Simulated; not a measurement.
TaO2: a faulty run and its cure

The input below was meant for crystalline TaO2, with r2SCAN, plane waves and PAW.

```yaml
crystal:
  lattice:
    - [5.007146, 0.0, 0.0]
    - [0.0, 5.007146, 0.0]
    - [0.0, 0.0, 2.876101]
  atoms:
    - { symbol: Ta, position: [0.0, 0.0, 0.5] }
    - { symbol: Ta, position: [0.5, 0.5, 0.0] }
    - { symbol: O, position: [0.714724, 0.285276, 0.5] }
    - { symbol: O, position: [0.285276, 0.714724, 0.5] }
    - { symbol: O, position: [0.214724, 0.214724, 0.0] }
    - { symbol: O, position: [0.785276, 0.785276, 0.0], spin: 2.0 }
basis:
  ecutwfc: 500
kpoints:
  mp_grid: { grid: [8, 8, 12] }
hamiltonian:
  xc: r2scan
scf:
  occupations: { method: gaussian, width: 0.1 }
output:
  forces: true
  stress: true
  eigenvalues: true
  populations: true
magnetization:
  spin_polarized: false
```

Command:

```bash
dft run input.yaml --threads 1 --pin off --max-ram 2560MiB --backend cpu --events-out ev --progress --plain --runs-dir out
```

The program printed:

```text
Error: inconsistent input (magnetization.spin_polarized): false but per-atom `spin:`, `per_species`, `initial_magnetization`, `magnetic_field`, or `spin_locking` is set
```

Question: Which fault does the input hold?
A. A cutoff meant in rydberg typed as eV
B. Plain mixing at a large step in a long cell
C. Starting moments without spin polarisation
D. Two atoms' positions swapped
E. An unconverged density accepted at the iteration limit

Answer: C. Moments need two spin channels. The cure is the moments removed, as this run is meant to be without spin (a magnetic crystal would need spin polarisation switched on instead).

Fix:

```diff
 crystal:
   atoms:
-    - { symbol: O, position: [0.785276, 0.785276, 0.0], spin: 2.0 }
+    - { symbol: O, position: [0.785276, 0.785276, 0.0] }
-magnetization:
-  spin_polarized: false
```

Result of the mended run: a pressure of -6.82 GPa, a largest force of 0.040 eV/Å.

Time of the mended run: 43 s on 1 thread of Oxide Virtual Turin-like Processor (Zen 5), on a shared host, peak memory 0.68 GiB.